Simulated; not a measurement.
# Li₂MgSiO₄, one structure, two calculations

Cell: a computed structure from the Materials Project (it need not be an observed phase), taken as it stands.

Space group Pna2_1 (No. 33); a = 10.8260, b = 5.0587, c = 6.3653 Å.

| site | Wyckoff | site symmetry | x | y | z |
| --- | --- | --- | --- | --- | --- |
| Li1 | 4a | 1 | 0.3378 | 0.1934 | 0.0031 |
| Li5 | 4a | 1 | 0.0747 | 0.2932 | 0.2567 |
| Mg | 4a | 1 | 0.6659 | 0.8092 | 0.9962 |
| Si | 4a | 1 | 0.0863 | 0.1879 | 0.7523 |
| O17 | 4a | 1 | 0.4425 | 0.2100 | 0.7477 |
| O21 | 4a | 1 | 0.1608 | 0.2941 | 0.5402 |
| O23 | 4a | 1 | 0.8402 | 0.7023 | 0.4596 |
| O25 | 4a | 1 | 0.0913 | 0.8607 | 0.7549 |

One atom of each set is listed.

First run. Computed with an electronic-structure code: DFT, PBE, plane waves and PAW, scalar-relativistic, 420 eV cutoff, Γ-centred 2×4×3 k-points, Fermi–Dirac smearing 0.02 eV.

```json
{"site": "Li1", "V_zz (10²¹ V/m²)": "0.053", "η": "0.57"}
{"site": "Li5", "V_zz (10²¹ V/m²)": "0.14", "η": "0.70"}
{"site": "Mg", "V_zz (10²¹ V/m²)": "1.12", "η": "0.33"}
{"site": "Si", "V_zz (10²¹ V/m²)": "-0.73", "η": "0.56"}
{"site": "O17", "V_zz (10²¹ V/m²)": "5.19", "η": "0.15"}
{"site": "O21", "V_zz (10²¹ V/m²)": "5.07", "η": "0.20"}
{"site": "O23", "V_zz (10²¹ V/m²)": "4.56", "η": "0.34"}
{"site": "O25", "V_zz (10²¹ V/m²)": "4.86", "η": "0.09"}
```

Second run. The same atoms and settings, except that the functional is r2SCAN and the cutoff is 500 eV.

Q: Given the first result, estimate the second.

A: 

```
site   V_zz     η  change of V_zz
 Li1  0.052  0.64            0.00
 Li5   0.13  0.76           -0.01
  Mg   1.15  0.33           +0.03
  Si  -0.74  0.55           -0.01
 O17   5.13  0.15           -0.06
 O21   5.05  0.17           -0.02
 O23   4.52  0.34           -0.04
 O25   4.82  0.08           -0.04
```

The largest change of V_zz is on O17, from 5.19 to 5.13. In per cent, |V_zz| changes by +2 on Mg, +2 on Si, -1 to 0 on O (all sites that start above 0.5).

With these PAW files V_zz is typically within 2 to 3 % of all-electron values, but misses above 10 % occur on Li.
For the first run: The largest force is 0.7 eV/Å, so the atoms aren't at the calculated equilibrium and relaxing them would move these values.
For the second run: At this cell the principal stresses reach 5 GPa in size with r2SCAN, which can matter for small gradients. The largest force is 0.6 eV/Å, so the atoms aren't at the calculated equilibrium and relaxing them would move these values.

Run times: of two timed runs behind this (inputs of 32 atoms), the shorter took 72 s of wall time and the longer 2.3 min, on one thread of Arm Neoverse V2. Launch command: `dft run input.yaml --threads 1 --pin off --max-ram 2560MiB --backend cpu --events-out ev --progress --plain --runs-dir out`. The hosts were shared with other jobs. The program was a development build.
